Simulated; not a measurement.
Cu2O with phosphorus replacing O — gradients around a point defect

Defect: phosphorus replacing O, cell charge -1, 48 atoms; a supercell of Cu2O (cuprite type, Pn-3m) built from a structure deposited in the COD, with the ions relaxed around the defect (PBE).

Space group P-43m (No. 215); a = 8.5200 Å.

```
site  Wyckoff  site symmetry       x       y       z
 Cu1       4e            .3m  0.1421  0.1421  0.1421
 Cu2      12i            ..m  0.1233  0.1233  0.6283
 Cu4      12i            ..m  0.1293  0.6191  0.6191
 Cu8       4e            .3m  0.6251  0.6251  0.6251
   P       1a           -43m  0.0000  0.0000  0.0000
 O34       3d          -42.m  0.0000  0.0000  0.5000
 O36       3c          -42.m  0.0000  0.5000  0.5000
 O40       1b           -43m  0.5000  0.5000  0.5000
 O41       4e            .3m  0.2673  0.2673  0.2673
 O42       4e            .3m  0.2502  0.2502  0.7498
```

One atom of each set is listed.

Computed with an electronic-structure code: DFT, PBE, plane waves and PAW, scalar-relativistic, 420 eV cutoff, Γ-centred 2×2×2 k-points, Fermi–Dirac smearing 0.01 eV, cell charge -1.

Conventions: |V_zz| ≥ |V_yy| ≥ |V_xx|, η = (V_xx − V_yy)/V_zz, C_Q = eQV_zz/h.

Moments used: Q(63Cu) = -220.0 mb; Q(17O) = -25.58 mb. A dash for C_Q marks nuclei without such a moment.

The last gradient column comes from a run on the pure host: its own cell of 6 atoms at the same lattice, PBE, 8×8×8 k-points, ions relaxed with PBE. Small differences can come from the two k-meshes. Its pressure is 3 GPa.

(1) What gradients do the nuclei at and around the defect feel?

Answers

(1) The run is not spin-polarised.

```
site  atoms alike  distance (Å)  to the next image (Å)  V_zz (10²¹ V/m²)     η  C_Q (MHz)  V_zz (η) in the pure host
   P            1          0.00                   8.52              0.00     –          –                     O 0.00
 Cu1            4          2.10                   7.51             -8.47  0.00       45.0               -5.30 (0.00)
 Cu2           12          3.50                   5.56             -6.03  0.30       32.1               -5.30 (0.00)
 O42            4          3.69                   7.06             -0.23  0.00      0.141                       0.00
 O41            4          3.94                   7.02             -2.37  0.00       1.46                       0.00
 O34            3          4.26                   4.26             -0.31  0.00      0.189                       0.00
 Cu8            4          5.53                   6.98             -5.92  0.00       31.5               -5.30 (0.00)
 O40            1          7.38                   7.38              0.00     –          0                       0.00
```

The nearest sites are listed, then the nearest (where missing) and the farthest of each element: 8 of 10 sites, with |V_zz| up to 6.51 on the others.

Against the pure host, among the host's own atoms, the gradient tensor moves most on Cu1 at 2.10 Å, by 3.17 along its most changed direction (V_zz from -5.30 to -8.47); on O40, the farthest listed (7.38 Å), it moves by 0.00.

The impurity has 4 Cu at 2.10 Å.

The defect repeats with the cell of 48 atoms, so it feels its images. O34 and O40 lie about as near to a second image as to the first, so V_zz and η there (zeros too) aren't those beside a lone defect. The relaxation keeps the site symmetry -43m of the start, so the impurity can't leave its site; a start off the site could end lower. A uniform background compensates the cell's charge. Semilocal functionals underestimate gradients at Cu(I) with two or three neighbours, in Cu₂O by a fifth to nearly a half. With a gap of 0.6 eV on this mesh, small gradients can still move by 0.1 × 10²¹ V/m² or more as the k-mesh gets denser. The cell keeps the host's lattice, and with the defect in it the PBE pressure is 7 GPa (in a charged cell this depends on the convention for the mean potential).

Of two timed runs behind this (inputs of 6 to 48 atoms), the shorter took 25 s of wall time and the longer 4.6 min, on 1 to 4 threads of Arm Neoverse N1 or Arm Neoverse V1. Launch command of the longer: `dft run input.yaml --threads 4 --pin off --max-ram 8192MiB --backend cpu --events-out ev --progress --plain --runs-dir out`. The machines were shared with other jobs. The program was a development build.
